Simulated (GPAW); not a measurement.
Crystal: SrFeO3.

```xyz
5
Lattice="3.8288 0.0000 0.0000 0.0000 3.8288 0.0000 0.0000 0.0000 3.8288" Properties=species:S:1:pos:R:3 pbc="T T T"
Sr    0.0000    0.0000    0.0000
Fe    1.9144    1.9144    1.9144
O     1.9144    1.9144    0.0000
O     1.9144    0.0000    1.9144
O     0.0000    1.9144    1.9144
```

The cell is a database's computed one.

- Program: GPAW 26.7.0
- Task: relaxation of cell and atoms
- Functional: PBEsol
- Dispersion: D3(BJ)
- Potentials or basis: PAW data sets generated in the run's folder for this functional
- Cutoff: 800 eV
- Basis: pw
- k mesh: 5 × 5 × 5
- Occupations: fermi-dirac, width 0.05 eV
- Spin: collinear spin, ferromagnetic start
- Starting moments: [0.0, 3.0, 0.0, 0.0, 0.0] μB

At the start: pressure -7.6 GPa; volume 11.23 Å³/atom.

Question: Where does the relaxation end?

Answer: Over 4 steps the energy falls by 11.5 meV/atom and the volume is 10.74 Å³/atom (-4.3 %); space group Pm-3m (No. 221, to 0.05 Å); moment 3.09 μB per cell.

Step by step:
```
step  energy change (eV)  largest force (eV/Å)  pressure (GPa)  volume (Å³)
   1              0.0000                0.0000           -7.64        56.13
   2             -0.0112                0.0000           -6.94        55.87
   3             -0.0565                0.0000            0.65        53.51
   4             -0.0573                0.0000           -0.03        53.71
```

Final structure:
```
CELL_PARAMETERS angstrom
3.77287 0.00000 0.00000
0.00000 3.77287 0.00000
0.00000 0.00000 3.77287
ATOMIC_POSITIONS crystal
Sr 0.00000 0.00000 0.00000
Fe 0.50000 0.50000 0.50000
O 0.50000 0.50000 0.00000
O 0.50000 0.00000 0.50000
O 0.00000 0.50000 0.50000
```

Caveat: each step starts from the last one's moments, so a moment once lost doesn't come back; the real-space grid changes only in steps as the cell moves; a cell with one magnetic atom can't hold antiferromagnetic order, which such compounds often take; pairwise dispersion overbinds metals, which lowers pressure and volume.

The PBEsol+D3(BJ) cell relaxation behind this (5 atoms in its input) took 64 s (wall time) on one thread of AMD EPYC 9R45 (Zen 5). The host was shared with other jobs.
